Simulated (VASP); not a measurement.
# Ge2Pt (Pnnm) in VASP: notebook

Runs on Ge2Pt. Level: PBEsol. Tasks: single point.

All numbers are computed with VASP 6.6.1; they aren't measurements. Logs are shortened: lines on timing, memory, paths and dates and some standing lists are left out, and cuts for length are marked.

### Step 1. The crystal as given

It takes space group Pnnm (No. 58, orthorhombic). The conventional cell has a = 5.779 Å, b = 6.197 Å, c = 2.914 Å, α = 90.00°, β = 90.00°, γ = 90.00°. Pt (site symmetry 2/m) has 6 Ge at 2.52 Å as nearest neighbours. Ge (site symmetry m) has 1 Ge at 2.50 Å and 3 Pt at 2.52 Å as nearest neighbours.

### Step 2. Single point, PBEsol

Contents of INCAR:

```
SYSTEM = Ge2Pt
ALGO = Normal
EDIFF = 1E-6
ENCUT = 550
GGA = PS
ISIF = 2
ISMEAR = 0
LASPH = .TRUE.
LCHARG = .FALSE.
LREAL = .FALSE.
LWAVE = .FALSE.
NBANDS = 47
NELM = 100
PREC = Accurate
SIGMA = 0.1
```

Contents of KPOINTS:

```
k-points
0
G
  5 5 9
  0 0 0
```

Contents of POSCAR:

```
Ge2Pt
5.779
    1.000000000000      0.000000000000      0.000000000000
    0.000000000000      1.072330853089      0.000000000000
    0.000000000000      0.000000000000      0.504239487801
Pt Ge
2 4
Direct
    0.5000000000      0.5000000000      0.5000000000
    0.0000000000      0.0000000000      0.0000000000
    0.6700000000      0.8750000000      0.5000000000
    0.3300000000      0.1250000000      0.5000000000
    0.8300000000      0.3750000000      0.0000000000
    0.1700000000      0.6250000000      0.0000000000
```

Potentials or basis: VASP PAW PBE potentials, release 64 (Pt_GW, Ge_d_GW).

Started as:

```bash
> cat potpaw_PBE.64/Pt_GW/POTCAR potpaw_PBE.64/Ge_d_GW/POTCAR > POTCAR
> mpirun -np 1 vasp_std > vasp.out
```

OUTCAR:

```text
SYSTEM = Ge2Pt
   EDIFF = 1E-6
   ENCUT = 550
   GGA = PS
   ISIF = 2
   ISMEAR = 0
   LASPH = .TRUE.
   LREAL = .FALSE.
   NELM = 100
   PREC = Accurate

 ion  position               nearest neighbor table
   1  0.500  0.500  0.500-   5 2.52   6 2.52   5 2.52   6 2.52   3 2.52   4 2.52
   2  0.000  0.000  0.000-   3 2.52   4 2.52   3 2.52   4 2.52   5 2.52   6 2.52
   3  0.670  0.875  0.500-   4 2.50   2 2.52   2 2.52   1 2.52
   4  0.330  0.125  0.500-   3 2.50   2 2.52   2 2.52   1 2.52
   5  0.830  0.375  0.000-   6 2.50   1 2.52   1 2.52   2 2.52
   6  0.170  0.625  0.000-   5 2.50   1 2.52   1 2.52   2 2.52

  LATTYP: Found a simple orthorhombic cell.
 ALAT       =     2.9140000000
 B/A-ratio  =     1.9831846259
 C/A-ratio  =     2.1266300618

  Lattice vectors:

 A1 = (   0.0000000000,   0.0000000000,   2.9140000000)
 A2 = (   5.7790000000,   0.0000000000,   0.0000000000)
 A3 = (   0.0000000000,   6.1970000000,   0.0000000000)

Analysis of symmetry for initial positions (statically):
=====================================================================
 Subroutine PRICEL returns:
 Original cell was already a primitive cell.

 Routine SETGRP: Setting up the symmetry group for a
 simple orthorhombic supercell.

 Subroutine GETGRP returns: Found  8 space group operations
 (whereof  4 operations were pure point group operations)
 out of a pool of  8 trial point group operations.

The static configuration has the point symmetry C_2h.
 The point group associated with its full space group is D_2h.

Analysis of symmetry for dynamics (positions and initial velocities):
=====================================================================
 Subroutine PRICEL returns:
 Original cell was already a primitive cell.

 Routine SETGRP: Setting up the symmetry group for a
 simple orthorhombic supercell.

 Subroutine GETGRP returns: Found  8 space group operations
 (whereof  4 operations were pure point group operations)
 out of a pool of  8 trial point group operations.

The dynamic configuration has the point symmetry C_2h.
 The point group associated with its full space group is D_2h.

 Subroutine INISYM returns: Found  8 space group operations
 (whereof  4 operations are pure point group operations),
 and found     1 'primitive' translations

----------------------------------------------------------------------------------------

                                     Primitive cell

  volume of cell :     104.3575

  direct lattice vectors                    reciprocal lattice vectors
     5.779000000  0.000000000  0.000000000     0.173040318  0.000000000  0.000000000
     0.000000000  6.197000000  0.000000000     0.000000000  0.161368404  0.000000000
     0.000000000  0.000000000  2.914000000     0.000000000  0.000000000  0.343170899

  length of vectors
     5.779000000  6.197000000  2.914000000     0.173040318  0.161368404  0.343170899

  position of ions in fractional coordinates (direct lattice)
     0.500000000  0.500000000  0.500000000
     0.000000000  0.000000000  0.000000000
     0.670000000  0.875000000  0.500000000
     0.330000000  0.125000000  0.500000000
     0.830000000  0.375000000  0.000000000
     0.170000000  0.625000000  0.000000000

  ion indices of the primitive-cell ions
   primitive index   ion index
                 1           1
                 2           2
                 3           3
                 4           4
                 5           5
                 6           6

----------------------------------------------------------------------------------------

 KPOINTS: k-points

Automatic generation of k-mesh.
 Grid dimensions read from file:
 generate k-points for:    5    5    9

 Generating k-lattice:

  Cartesian coordinates                     Fractional coordinates (reciprocal lattice)
     0.034608064  0.000000000  0.000000000     0.200000000  0.000000000  0.000000000
     0.000000000  0.032273681  0.000000000     0.000000000  0.200000000  0.000000000
     0.000000000  0.000000000  0.038130100     0.000000000  0.000000000  0.111111111

  Length of vectors
     0.034608064  0.032273681  0.038130100

  Shift w.r.t. Gamma in fractional coordinates (k-lattice)
     0.000000000  0.000000000  0.000000000

 Subroutine IBZKPT returns following result:
 ===========================================

 Found     45 irreducible k-points:

 Following reciprocal coordinates:
            Coordinates               Weight
  0.000000  0.000000  0.000000      1.000000
  0.200000  0.000000  0.000000      2.000000
  0.400000  0.000000  0.000000      2.000000
  0.000000  0.200000  0.000000      2.000000
  0.200000  0.200000  0.000000      4.000000
  0.400000  0.200000  0.000000      4.000000
[... 16 lines left out ...]
  0.200000  0.200000  0.222222      8.000000
  0.400000  0.200000  0.222222      8.000000
 [... further k-points ...]
   k-points           NKPTS =     45   k-points in BZ     NKDIM =     45   number of bands    NBANDS=     47
   number of dos      NEDOS =    301   number of ions     NIONS =      6
   total plane-waves  NPLWV =  55296
   dimension x,y,z NGX =    48 NGY =   48 NGZ =   24
   dimension x,y,z NGXF=    96 NGYF=   96 NGZF=   48
   ions per type =               2   4
   NGX,Y,Z   is equivalent  to a cutoff of  13.81, 12.88, 13.69 a.u.
   NGXF,Y,Z  is equivalent  to a cutoff of  27.62, 25.75, 27.38 a.u.
 SYSTEM =  Ge2Pt
   PREC   = accura    normal or accurate (medium, high low for compatibility)
   ISTART =      0    job   : 0-new  1-cont  2-samecut
   ICHARG =      2    charge: 1-file 2-atom 10-const
   ISPIN  =      1    spin polarized calculation?
   LNONCOLLINEAR =      F non collinear calculations
   LSORBIT =      F    spin-orbit coupling
   LASPH  =      T    aspherical Exc in radial PAW
   ENCUT  =  550.0 eV  40.42 Ry    6.36 a.u.  11.05 11.85  5.57*2*pi/ulx,y,z
   NELM   =    100;   NELMIN=  2; NELMDL= -5     # of ELM steps
   EDIFF  = 0.1E-05   stopping-criterion for ELM
   LREAL  =      F    real-space projection
   EDIFFG = 0.1E-04   stopping-criterion for IOM
   NSW    =      0    number of steps for IOM
   IBRION =     -1    ionic relax: 0-MD 1-quasi-New 2-CG
   NFREE  =      0    steps in history (QN), initial steepest desc. (CG)
   ISIF   =      2    stress and relaxation
   ISYM   =      2    0-nonsym 1-usesym 2-fastsym
   POTIM  = 0.5000    time-step for ionic-motion
   TEBEG  =    0.0;   TEEND  =   0.0 temperature during run
   PSTRESS=    0.0 pullay stress
   NELECT =      76.0000    total number of electrons
   NUPDOWN=      -1.0000    fix difference up-down
   EMIN   =  10.00;   EMAX   =-10.00  energy-range for DOS
   EFERMI =   0.00;   METHOD = LEGACY
   ISMEAR =     0;   SIGMA  =   0.10  broadening in eV -4-tet -1-fermi 0-gaus
   EFERMI_NEDOS =   21; number of points for ismear=-14 and -15
   IALGO  =     38    algorithm
   IMIX   =      4    mixing-type and parameters
     AMIX     =   0.40;   BMIX     =  1.00
     AMIX_MAG =   1.60;   BMIX_MAG =  1.00
  volume/ion in A,a.u.               =      17.39       117.37
  Fermi-wavevector in a.u.,A,eV,Ry     =   1.472894  2.783366 29.516701  2.169416
  Thomas-Fermi vector in A             =   2.587853
   LORBIT       =      0    0 simple, 1 ext, 2 COOP (PROOUT), +10 PAW based schemes
   GGA     = PS    functional components
   LHFCALC =     F    Hartree Fock is set to
   AEXX    =    0.0000 exact exchange contribution
   IVDW    =     0    specifies the selected vdW correction
   LEPSILON=     F    determine dielectric tensor
   LRPA    =     F    only Hartree local field effects (RPA)
 non-spin polarized calculation
 Gauss-broadening in eV      SIGMA  =   0.10
  energy-cutoff  :      550.00
  volume of cell :      104.36
 maximum number of plane-waves:      3077
 NGX is ok and might be reduce to    48
   NGX = 23   NGY = 23   NGZ = 11

 number of electron      76.0000047 magnetization

 Free energy of the ion-electron system (eV)
  ---------------------------------------------------
  ext. energy  EPLUGINS =         0.00000000
  ---------------------------------------------------
  free energy    TOTEN  =       -35.96920933 eV

  energy without entropy =      -35.95636811  energy(sigma->0) =      -35.96278872

 E-fermi :   6.0225     XC(G=0): -12.1446

 val. band max:        5.9926123603   @ k =   0.4000   0.4000   0.2222
 cond. band min:       6.0448116735   @ k =   0.4000   0.0000   0.2222
 fundamental gap:      0.0521993132
 Fermi energy:         6.0225012489

 k-point     1 :       0.0000    0.0000    0.0000
  band No.  band energies     occupation
      1     -18.5999      2.00000
      2     -18.5950      2.00000
      3     -18.5244      2.00000
      4     -18.5228      2.00000
      5     -18.4880      2.00000
      6     -18.4865      2.00000
[... 39 lines left out ...]
     46      14.5155      0.00000
     47      14.9633      0.00000

 k-point     2 :       0.2000    0.0000    0.0000
  band No.  band energies     occupation
      1     -18.5987      2.00000
      2     -18.5948      2.00000
      3     -18.5250      2.00000
      4     -18.5237      2.00000
      5     -18.4868      2.00000
      6     -18.4866      2.00000
[... 39 lines left out ...]
     46      13.5113      0.00000
     47      14.4016      0.00000

 k-point     3 :       0.4000    0.0000    0.0000
  band No.  band energies     occupation
      1     -18.5964      2.00000
      2     -18.5950      2.00000
      3     -18.5259      2.00000
      4     -18.5254      2.00000
      5     -18.4861      2.00000
      6     -18.4839      2.00000
[... 39 lines left out ...]
     46      12.8108      0.00000
     47      13.5084      0.00000

 k-point     4 :       0.0000    0.2000    0.0000
  band No.  band energies     occupation
      1     -18.5994      2.00000
      2     -18.5953      2.00000
      3     -18.5254      2.00000
      4     -18.5239      2.00000
      5     -18.4859      2.00000
      6     -18.4857      2.00000
[... 939 lines left out ...]
     46      12.1868      0.00000
     47      12.8119      0.00000

 k-point    23 :       0.2000    0.2000    0.2222
  band No.  band energies     occupation
      1     -18.5656      2.00000
      2     -18.5626      2.00000
      3     -18.5059      2.00000
      4     -18.5021      2.00000
      5     -18.4845      2.00000
      6     -18.4823      2.00000
[... 39 lines left out ...]
     46      12.0015      0.00000
     47      13.2598      0.00000

 k-point    24 :       0.4000    0.2000    0.2222
  band No.  band energies     occupation
      1     -18.5641      2.00000
      2     -18.5629      2.00000
      3     -18.5042      2.00000
      4     -18.5029      2.00000
      5     -18.4848      2.00000
      6     -18.4842      2.00000
[... 39 lines left out ...]
     46      11.5166      0.00000
     47      12.7362      0.00000

 [... further k-points ...]

------------------------ aborting loop because EDIFF is reached ----------------------------------------

  FORCE on cell =-STRESS in cart. coord.  units (eV):
  Direction    XX          YY          ZZ          XY          YZ          ZX
  --------------------------------------------------------------------------------------
  -------------------------------------------------------------------------------------
  Total        0.6477089     -0.8852612      0.6463819      0.0000000      0.0000000      0.0000000
  in kB        9.9441284    -13.5912140      9.9237550      0.0000000      0.0000000      0.0000000
  external PRESSURE =       2.0922231 kB  Pullay stress =       0.0000000 kB

 VOLUME and BASIS-vectors are now :
 -----------------------------------------------------------------------------
  energy-cutoff  :      550.00
  volume of cell :      104.36
      direct lattice vectors                 reciprocal lattice vectors
     5.779000000  0.000000000  0.000000000     0.173040318  0.000000000  0.000000000
     0.000000000  6.197000000  0.000000000     0.000000000  0.161368404  0.000000000
     0.000000000  0.000000000  2.914000000     0.000000000  0.000000000  0.343170899

 POSITION                                       TOTAL-FORCE (eV/Angst)
 -----------------------------------------------------------------------------------
      2.88950      3.09850      1.45700         0.000000     -0.000000      0.000000
      0.00000      0.00000      0.00000         0.000000     -0.000000      0.000000
      3.87193      5.42238      1.45700        -0.205793     -0.177553     -0.000000
      1.90707      0.77463      1.45700         0.205793      0.177553      0.000000
      4.79657      2.32388      0.00000         0.205793     -0.177553      0.000000
      0.98243      3.87313      0.00000        -0.205793      0.177553      0.000000
 -----------------------------------------------------------------------------------
    total drift:                                0.000000     -0.000000      0.000000

  FREE ENERGIE OF THE ION-ELECTRON SYSTEM (eV)
  ---------------------------------------------------
  free  energy   TOTEN  =       -35.9692093268 eV

  energy  without entropy=      -35.9563681117  energy(sigma->0) =      -35.96278872
```

Run time: 2.1 min. Hardware: 1 thread of Intel Xeon 6975P-C (Granite Rapids), shared host; peak memory 0.36 GiB.

What came out:

```
Free energy            : -35.9692 eV
Pressure               : 0.2 GPa
Largest force          : 0.272 eV/Å
Band gap on the k mesh : none (metal or under the smearing width)
```

Forces in eV/Å, atoms in the order of the input:
```
Pt   0.000  0.000  0.000
Pt   0.000  0.000  0.000
Ge  -0.206 -0.178  0.000
Ge   0.206  0.178  0.000
Ge   0.206 -0.178  0.000
Ge  -0.206  0.178  0.000
```

Stress tensor (GPa, compression positive):
```
 0.99  0.00  0.00
 0.00 -1.36  0.00
 0.00  0.00  0.99
```

Caveat: the PAW data sets were made with another functional, which shifts forces and pressure a little. Spin-orbit coupling is left out, which matters for the levels of Pt.

### Step 3. Single point, PBEsol

Contents of run.py:

```python
from ase.calculators.vasp import Vasp
from ase.dft.bandgap import bandgap
from ase.io import read

atoms = read('POSCAR')
calc = Vasp(
    directory='calc',
    xc='pbesol',
    pp='PBE',
    setups={'base': 'minimal', 'Pt': '_GW', 'Ge': '_d_GW'},
    prec='Accurate',
    encut=550,
    ediff=1e-07,
    ismear=0,
    sigma=0.1,
    lreal=False,
    lasph=True,
    nelm=60,
    algo='Fast',
    isif=2,
    lwave=False,
    lcharg=True,
    lelf=True,
    lvhar=True,
    kpts=[5, 5, 9],
    gamma=True,
)
atoms.calc = calc

print('energy (eV):', atoms.get_potential_energy())
print('free energy (eV):', atoms.get_potential_energy(force_consistent=True))
print('forces (eV/A):')
print(atoms.get_forces())
print('stress (eV/A^3, Voigt):', atoms.get_stress())
print('Fermi level (eV):', calc.get_fermi_level())
gap, top, bottom = bandgap(calc)
print('band gap (eV):', gap, 'from (spin, k, band)', top, 'to', bottom)
```

POSCAR, as its differences from that of step 2:

```diff
@@ -1,6 +1,6 @@
 Ge2Pt
-5.779
-    1.000000000000      0.000000000000      0.000000000000
-    0.000000000000      1.072330853089      0.000000000000
-    0.000000000000      0.000000000000      0.504239487801
+1.0
+    5.7790000000      0.0000000000      0.0000000000
+    0.0000000000      6.1970000000      0.0000000000
+    0.0000000000      0.0000000000      2.9140000000
 Pt Ge
```

Potentials or basis: VASP PAW PBE potentials, release 64 (Pt_GW, Ge_d_GW).

Started as:

```bash
> python run.py
```

Run time: 4.4 min. Hardware: 1 thread of Intel Xeon 6975P-C (Granite Rapids), shared host; peak memory 0.38 GiB.

Results (log left out):

* Free energy: -35.9692 eV
* Pressure: 0.2 GPa
* Largest force: 0.272 eV/Å
* Band gap on the k mesh: none (metal or under the smearing width)

Forces on the atoms (eV/Å):
```
Pt   0.000  0.000  0.000
Pt   0.000  0.000  0.000
Ge  -0.206 -0.178  0.000
Ge   0.206  0.178  0.000
Ge   0.206 -0.178  0.000
Ge  -0.206  0.178  0.000
```

Stress tensor (GPa, compression positive):
```
 0.98  0.00  0.00
 0.00 -1.37  0.00
 0.00  0.00  0.97
```

Levels at points of the mesh, in eV from the Fermi level:
```
           k point  band 36  band 37  band 38  band 39  band 40  band 41
(0.00, 0.00, 0.00)    -2.40    -2.39    -2.20     1.48     4.32     5.19
```

Caveat: the PAW data sets were made with another functional, which shifts forces and pressure a little. The run has no spin-orbit coupling, so splittings on Pt are missing.
